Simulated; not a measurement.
GdTl (Pm-3m): moments, gap and shell filling against U

The geometry is a structure from the Materials Project, held fixed and not relaxed.

Functional, mesh and filling: PBE, 8×8×8 k mesh, Fermi–Dirac smearing of 0.08 eV. PAW means the program on its default frozen-core files; LAPW is all-electron LAPW. Site moments are integrated in spheres about the atoms, whose radii differ between the methods.

The first input and its command:

```yaml
crystal:
  lattice:
    - [3.81356485, 0.0, 0.0]
    - [0.0, 3.81356485, 0.0]
    - [0.0, 0.0, 3.81356485]
  atoms:
    - { symbol: Gd, position: [0.0, 0.0, 0.0], spin: 7.0 }
    - { symbol: Tl, position: [0.5, 0.5, 0.5] }
magnetization:
  spin_polarized: true
kpoints:
  mp_grid: { grid: [8, 8, 8] }
scf:
  occupations: { method: fermi_dirac, width: 0.08 }
hamiltonian:
  xc: pbe
  pseudopotentials: { kind: paw }
output:
  forces: true
  stress: true
  eigenvalues: true
  hubbard: { sites: [{ species: Gd, l: f }] }
  populations: true
  write_density: true
  write_potential: true
  elf: true
  volumetric_format: npy
```

Command: `dft run input.yaml --threads 1 --pin off --max-ram 3072MiB --backend cpu --events-out ev --progress --plain --runs-dir out`

The input for «U = 6 eV on Gd f» by LAPW differs from it in these lines, output keys apart:

```diff
-  pseudopotentials: { kind: paw }
+  pseudopotentials: { kind: all_electron, lapw: { basis_error: 0.001 } }
+  hubbard: { sites: [{ species: Gd, l: f, u_eff: 6 }] }
```

U is Dudarev's effective value on Löwdin-orthogonalised free-atom orbitals with fully localised double counting, unless a row says otherwise (a row with U and J takes Liechtenstein's form); the search for lower states is left at its default. Gaps are Kohn–Sham gaps on the k mesh over both spins.

```tsv
run	largest site moment PAW (μB)	largest site moment LAPW (μB)	gap PAW (eV)	gap LAPW (eV)	Gd f electrons PAW	electrons LAPW	P PAW (GPa)	P LAPW (GPa)
no U	7.07	7.14	metal	metal	7.19	7.18	1.6	1.6
U = 2 eV on Gd f	7.22	7.29	metal	metal	7.06	7.06	1.2	1.2
U = 4 eV on Gd f	7.27	7.35	metal	metal	7.02	7.02	1.3	1.3
U = 6 eV on Gd f	7.29	7.36	metal	metal	7.01	7.01	1.4	1.4
```

Spin–orbit coupling is left out although heavy atoms are present. With open f shells a run can end in a state that isn't the lowest. The magnetic state is the one that this cell and start allow. It needn't be the compound's measured order, which may need a larger cell or be absent.

Time and hardware: 7 timed runs behind this (inputs of 2 atoms) took 9 to 52 s of wall time each (median 11 s), on one thread of Arm Neoverse V2. The hosts were shared, and the program was a development build.
